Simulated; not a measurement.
MnAu:

```
Au Mn
1.0
     3.20776    0.00000    0.00000
     0.00000    3.20776    0.00000
     0.00000    0.00000    3.20776
Au Mn
1 1
Cartesian
  0.0000 0.0000 0.0000
  1.6039 1.6039 1.6039
```

The cell comes from a database or a generator and needn't be the stable form of this composition.

Program: an electronic-structure code. Alike in all runs: level PBEsol; potentials or basis built-in PAW; cell as given; cutoff (eV) 420; smearing fermi-dirac 0.05 eV. Hardware: 2 threads of Intel(R) Xeon(R) Platinum 8375C CPU @ 2.90GHz (Ice Lake) (shared host).

**Question.** Order these runs on this cell by their wall time, lowest first.
A. task single point; spin collinear, ferromagnetic start; fixed moment (μB) 8.0; k mesh 7 × 7 × 7
B. task band structure; spin non-collinear, ferromagnetic start, SOC; k mesh 8 × 8 × 8; points for each segment of the path 14
C. task band structure; spin collinear, ferromagnetic start; k mesh 8 × 8 × 8; points for each segment of the path 14

**Answer.** A (1.6 s), C (4.1 s), B (23 s).

Caveats: the total moment is fixed, so each spin has its own Fermi level (some runs).
